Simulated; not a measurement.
CuS:

```xyz
2
Lattice="0.0000 2.4399 2.4399 2.4399 0.0000 2.4399 2.4399 2.4399 0.0000" Properties=species:S:1:pos:R:3 pbc="T T T"
Cu    0.0000    0.0000    0.0000
S     2.4399    2.4399    2.4399
```

Measurements of this composition are mostly on another form, of space group No. 194.

Base run:

| Quantity | Value |
| --- | --- |
| Program | unnamed code |
| Functional | PBEsol |
| Potentials or basis | all-electron LAPW, scalar-relativistic |
| Cutoff | 255 eV (chosen from the basis error) |
| Basis error allowed | 0.001 eV/atom |
| k mesh | 9 × 9 × 9 |
| Occupations | fermi-dirac, width 0.05 eV |
| Spin | no spin polarisation |
| Hubbard terms | Cu d U = 2 eV |

Its results: band gap on the k mesh none (metal or under the smearing width); pressure -4.7 GPa.

The run is repeated on the same cell with these changes: hubbard terms from Cu d U = 2 eV to Cu d U = 8 eV. What comes out?

Band gap on the k mesh none (metal or under the smearing width); pressure -2.0 GPa.

Caveats: U is the effective U less J, on atomic orbitals that reach past the spheres; the run has no spin polarisation; U without spin polarisation on a metal has little footing.

Two timed runs behind this (PBEsol+U single point; inputs of 2 atoms) took 9.3 s of wall time each, on one thread of Arm Neoverse V2. Launch command: `dft run input.yaml --threads 1 --pin off --max-ram 3072MiB --backend cpu --events-out ev --progress --plain --runs-dir out`. The hosts were shared with other jobs. The program was a development build.
